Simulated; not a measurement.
## Electric field gradients in RbLi7Si2O8

The cell is a Materials Project structure (computed, not necessarily an observed phase).

```
Rb Li Si O
1.0
     7.87913   -3.20480    0.00000
     7.87913    3.20480    0.00000
    -0.07069    0.00000    7.82895
Rb Li Si O
2 14 4 16
Direct
  0.24483 0.24483 0.46953
  0.75517 0.75517 0.53047
  0.18727 0.67861 0.36861
  0.32139 0.81273 0.63139
  0.67861 0.18727 0.36861
  0.93226 0.93226 0.71303
  0.55737 0.07304 0.87043
  0.81273 0.32139 0.63139
  0.06774 0.06774 0.28697
  0.50000 0.50000 0.00000
  0.07304 0.55737 0.87043
  0.64232 0.64232 0.86456
  0.92696 0.44263 0.12957
  0.44263 0.92696 0.12957
  0.35768 0.35768 0.13544
  0.00000 0.00000 0.00000
  0.42936 0.42936 0.70729
  0.57064 0.57064 0.29271
  0.85342 0.85342 0.14002
  0.14658 0.14658 0.85998
  0.87222 0.87222 0.93170
  0.81509 0.38130 0.39371
  0.94785 0.94785 0.23647
  0.46747 0.46747 0.25015
  0.41366 0.97920 0.80621
  0.61596 0.61596 0.10211
  0.05215 0.05215 0.76353
  0.12778 0.12778 0.06830
  0.02080 0.58634 0.19379
  0.61870 0.18491 0.60629
  0.38404 0.38404 0.89789
  0.18491 0.61870 0.60629
  0.38130 0.81509 0.39371
  0.58634 0.02080 0.19379
  0.97920 0.41366 0.80621
  0.53253 0.53253 0.74985
```

Sites (sets of like atoms) are named by element and the number of their first atom in this list.

The numbers come from a DFT calculation (PBE, plane waves and PAW, scalar-relativistic, 420 eV cutoff, Γ-centred 4×4×3 k-points, Fermi–Dirac smearing 0.02 eV).

V_zz is the principal component of the electric field gradient with the largest magnitude, η = (V_xx − V_yy)/V_zz and C_Q = eQV_zz/h. Directions are in the Cartesian axes of the cell vectors above, for the atom listed; none is given where the gradient is under 0.02 or η is above 0.95.

(1) What field gradients does the calculation give at each kind of site?

Answers

(1) 

```
site  first atom                                                                         first shell  V_zz (10²¹ V/m²)     η  direction of V_zz (x, y, z)
  Rb           1                                             8 O at 2.97–3.08 Å; also 2 Rb at 3.24 Å              2.48  0.37               0.00 1.00 0.00
 Li3           3                                         3 O at 1.91–1.95 Å; also 2 O at 2.46–2.62 Å              0.32  0.41               0.95 0.10 0.30
 Li6           6                                                                  4 O at 1.93–2.05 Å             -0.12  0.66               0.00 1.00 0.00
 Li7           7                                         3 O at 1.90–1.94 Å; also 2 O at 2.49–2.55 Å              0.33  0.34              -0.25 0.11 0.96
Li10          10                                                                  4 O at 1.99–2.03 Å              0.41  0.15               0.00 1.00 0.00
Li12          12                                                                  4 O at 1.91–2.06 Å            -0.096  0.39               0.00 1.00 0.00
Li16          16                                                                  4 O at 2.03–2.08 Å              0.38  0.18               0.00 1.00 0.00
Si17          17                                                                       4 O at 1.66 Å              0.99  0.90              0.74 0.00 -0.67
Si19          19                                                                       4 O at 1.66 Å             -1.03  0.66               0.00 1.00 0.00
 O21          21                                                 1 Si at 1.66 Å, 4 Li at 1.94–2.08 Å              4.61  0.49              -0.21 0.00 0.98
 O22          22  1 Si at 1.66 Å, 2 Li at 1.94–2.05 Å; also 2 Li at 2.49–2.62 Å, 2 Rb at 2.99–3.02 Å              4.76  0.26             -0.22 0.89 -0.40
 O23          23                                                 1 Si at 1.66 Å, 4 Li at 1.93–2.03 Å              4.44  0.53               0.90 0.00 0.44
 O24          24                                                 1 Si at 1.66 Å, 4 Li at 1.91–2.03 Å              4.84  0.25               0.96 0.00 0.27
 O25          25  1 Si at 1.66 Å, 2 Li at 1.94–2.06 Å; also 2 Li at 2.46–2.55 Å, 2 Rb at 2.97–3.08 Å              4.68  0.26              -0.39 0.89 0.22
 O26          26                                                 1 Si at 1.66 Å, 4 Li at 1.90–1.99 Å              4.70  0.27              -0.39 0.00 0.92
```

At O21, O22, O23, O24, O25 and O26 V_zz points along its shortest bond, to Si (within 6°) in each case. At Li3 and Li7 V_zz stands upright on the plane through its three neighbours (within 3°) in each case.

Without spin–orbit coupling (the program notes it for Rb) the gradients can shift by some per cent, and by up to a factor of two, as the program warns. With these PAW files V_zz is typically within 2 to 3 % of all-electron values, but misses above 10 % occur on Li.

Run time: the run behind this (36 atoms in its input) needed 1.9 min on one thread of Arm Neoverse V2. Launch command: `dft run input.yaml --threads 1 --pin off --max-ram 2560MiB --backend cpu --events-out ev --progress --plain --runs-dir out`. The host was shared with other jobs. The program was a development build.
